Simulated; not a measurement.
## Structures of MoIr3: which is lowest?

Plane-wave DFT with scalar-relativistic PAW potentials, cutoff 420 eV, Γ-centred meshes chosen by cell and gap, Gaussian smearing with energies taken to zero width. Every cell was relaxed (cell and atoms) in a run of its own, within the symmetry of its start. Functional: PBE.

Relaxed structures (starts from databases or built by putting these elements on another compound's sites):
A. P6_3/mmc, 8 atoms in the computed cell, a = 5.537 Å, c = 4.413 Å; sites (symmetry × multiplicity) Mo -6m2 × 2, Ir mm2 × 6; start: database
B. Pm-3m, 4 atoms in the computed cell, a = 3.886 Å; sites (symmetry × multiplicity) Mo m-3m × 1, Ir 4/mm.m × 3; start: built

**Question.** Rank them by energy. Could pressure change the order?

**Answer.**
| structure | group | E − E(lowest) (meV/atom) | V (Å³/atom) | gap on mesh (eV) |
| --- | --- | --- | --- | --- |
| A | P6_3/mmc | 0.0 | 14.64 | 0.00 |
| B | Pm-3m | 67 | 14.68 | 0.00 |

A is lowest, 67 meV/atom under B. The two lowest differ in volume by under 3 %, too little for a first-order estimate of what pressure does to that pair (other pairs aren't weighed here); with rigid cells even 3 % in favour of the higher one would need about 24 GPa. Other structures may lie lower than all of these, and vibrations aren't counted.

Spin-orbit coupling is left out, which matters for the bands of heavy elements.

Cost: of two timed runs behind this (PBE cell relaxation; inputs of 4 to 8 atoms), the shorter took 21 s of wall time and the longer 3.6 min, on one thread of Arm Neoverse V1 or Arm Neoverse V2. Launch command: `dft run input.yaml --threads 1 --pin off --max-ram 2560MiB --backend cpu --events-out ev --progress --plain --runs-dir out`. The hosts were shared, and the program was a development build.
